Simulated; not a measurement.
# Energy ranking of ClF structures

Method: DFT PBE, scalar-relativistic, plane waves, PAW. Settings: cutoff 420 eV, Γ-centred meshes no coarser than 0.19 Å⁻¹ for metals and 0.3 Å⁻¹ for insulators (2π included), Gaussian smearing.

All energies are static (0 K, no zero-point motion). Larger cells and other orderings weren't all tried, so the list isn't exhaustive. The k mesh leaves about 4 meV/atom of noise in metals. No dispersion correction is applied, so the spacing between layers, chains or molecules is poorly fixed, and with it the volume and density (ClF P2_1/c). Magnetic atoms first started from parallel or listed moments, and other orders weren't tried. A dash marks a run without spin. The functional can misorder magnetic and non-magnetic phases.

```json
{"#": "1", "started from": "database cell", "space group": "P2_1/c (No. 14)", "atoms": "8", "V (Å³/atom)": "25.0", "ΔE (meV/atom)": "0", "gap on mesh (eV)": "2.25", "net m per atom / largest site m (μB)": "-"}
{"#": "2", "started from": "zinc blende type", "space group": "F-43m (No. 216)", "atoms": "2", "V (Å³/atom)": "23.4", "ΔE (meV/atom)": "847", "gap on mesh (eV)": "0.00", "net m per atom / largest site m (μB)": "1.00 / 1.05"}
{"#": "3", "started from": "sites of a reported ScTe cell", "space group": "P6_3/mmc (No. 194)", "atoms": "8", "V (Å³/atom)": "18.0", "ΔE (meV/atom)": "856", "gap on mesh (eV)": "0.00", "net m per atom / largest site m (μB)": "1.00 / 1.16"}
{"#": "4", "started from": "caesium chloride type", "space group": "Pm-3m (No. 221)", "atoms": "2", "V (Å³/atom)": "15.9", "ΔE (meV/atom)": "930", "gap on mesh (eV)": "0.00", "net m per atom / largest site m (μB)": "1.00 / 1.22"}
```

The lowest structure: Space group P2_1/c (No. 14), monoclinic, a = 6.916 Å, b = 3.716 Å, c = 8.145 Å, β = 106.9°. Cl is coordinated by 1 F at 1.69 Å; F has 1 Cl at 1.69 Å. Its energy against the elements is -0.389 eV/atom. Energies over the elements count from the lowest elemental structures computed at the same level (Cl₂, F₂ as molecules), with no empirical corrections.

```
Cl F
1.0
     6.91601    0.00000    0.00000
     0.00000    3.71644    0.00000
    -2.36412    0.00000    7.79439
Cl F
4 4
Direct
  0.14690 0.52572 0.29047
  0.85310 0.02573 0.20953
  0.85310 0.47428 0.70953
  0.14690 0.97428 0.79047
  0.35418 0.79068 0.34756
  0.64582 0.29068 0.15244
  0.64582 0.20932 0.65244
  0.35418 0.70932 0.84756
```

The second: Space group F-43m (No. 216), cubic, a = 5.723 Å. Cl is coordinated by 4 F at 2.48 Å; F is coordinated by 4 Cl at 2.48 Å.

Time and hardware: 8 of the runs behind this (inputs of 2 to 8 atoms) took 3.8 s to 13 min of wall time each (median 19 s), on one thread of Arm Neoverse V1 or Intel Xeon 6975P-C (Granite Rapids), where recorded. Among them: PBE relaxation (2 runs, 2 atoms), 20 to 25 s each; PBE cell relaxation (4 runs, 2 to 8 atoms), 18 s to 13 min each. Launch command of the longest: `dft run input.yaml --threads 1 --pin off --max-ram 2560MiB --backend cpu --events-out ev --progress --plain --runs-dir out`. This isn't a like-for-like benchmark. Some hosts were shared, and the program was a development build.
